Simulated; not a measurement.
Au2S: pressure coefficient of the gap from its deformation potential

Computed with DFT PBEsol, scalar-relativistic, plane waves, PAW. Cutoff 420 eV, mesh 6×6×6 in the first runs.

The relaxed cell is Pn-3m with a = 5.237 Å. An equation of state gives B0 = 81.8 GPa at V0 = 23.933 Å³/atom, and gaps on the k mesh of 1.769 eV at 23.218 Å³/atom, 1.912 eV at 23.936 Å³/atom, 2.045 eV at 24.654 Å³/atom.

Predict dE_g/dP at zero pressure, and compare with cells relaxed under pressure.

A parabola in ln V through the three points has the slope a = dE_g/d ln V = 4.59 eV at V0. Since dP = −B d ln V, dE_g/dP = −a/B = -56.2 meV/GPa. Separate runs under pressure gave gaps (over the zone) of 2.026 eV at -1.95 GPa, 1.912 eV at -0.01 GPa, 1.804 eV at 2.01 GPa, a slope of -56.4 meV/GPa at zero. The two routes agree within 0.2 meV/GPa. Compression narrows this gap. Pressure coefficients of semilocal functionals are as a rule better than their gaps.

Spin-orbit coupling is left out, which matters for the bands of heavy elements.

Time and hardware: 18 of the runs behind this (inputs of 6 atoms) needed 6.4 to 28 s of wall time each (median 19 s), on one thread of Arm Neoverse V2. The hosts were shared, so the times are rough. The program was a development build.
